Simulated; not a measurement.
**ScAg: elastic constants from stress and strain**

```
CELL_PARAMETERS angstrom
3.41200 0.00000 0.00000
0.00000 3.41200 0.00000
0.00000 0.00000 3.41200
ATOMIC_POSITIONS crystal
Sc 0.50000 0.50000 0.50000
Ag 0.00000 0.00000 0.00000
```

Atoms are numbered in the order listed.

The cell is COD entry 1509537, as deposited and not checked against the literature; nothing was relaxed.

The calculation used DFT, PBE, all-electron LAPW, scalar-relativistic.

The runs use a Γ-centred 10×10×10 k mesh, Fermi–Dirac smearing of 0.05 eV, basis error target 0.5 meV/atom, no spin polarisation.

The unstrained cell is at 2.02 GPa. Large strains and very small stresses are left out. Each strain is applied once, with fractional coordinates held (clamped ions), and σ below is the change of stress, positive in tension. One finite strain gives stress–strain coefficients at this pressure with an error of the order of the strain times third-order constants, a few per cent for each per cent of strain. In a metal the k mesh adds noise of tens of per cent to soft shears.

Task: With z strained by +1 % at fixed volume, the run gives σzz − σxx = 0.32 GPa and εzz − εxx = 0.0150. Which stiffness follows?

Result: C11 − C12 = (σzz − σxx)/(εzz − εxx) = 21 GPa.

Task: Estimate the stiffness probed by this change, and the stress that it gives: z strained by +2 % at fixed volume.

Result: σzz − σxx = 0.63 GPa and εzz − εxx = 0.0299, so C11 − C12 = (σzz − σxx)/(εzz − εxx) = 21 GPa.

Task: Scaling the volume by 0.9700 and 1.0300 gives 4.95 GPa and -0.47 GPa. Combine this with the best C11 − C12 to estimate C11 and C12.

Result: B = −ΔP/Δln V = 90.3 GPa = (C11 + 2 C12)/3; with C11 − C12 = 21.3 GPa, C11 = B + (2/3)(C11 − C12) = 104 GPa and C12 = B − (C11 − C12)/3 = 83 GPa.

Run times: 5 timed runs behind this (inputs of 2 atoms) needed 8.4 to 29 s of wall time each (median 22 s), on one thread of AMD EPYC 9R45 (Zen 5), where recorded. Some hosts were shared with other jobs. The program was a development build.
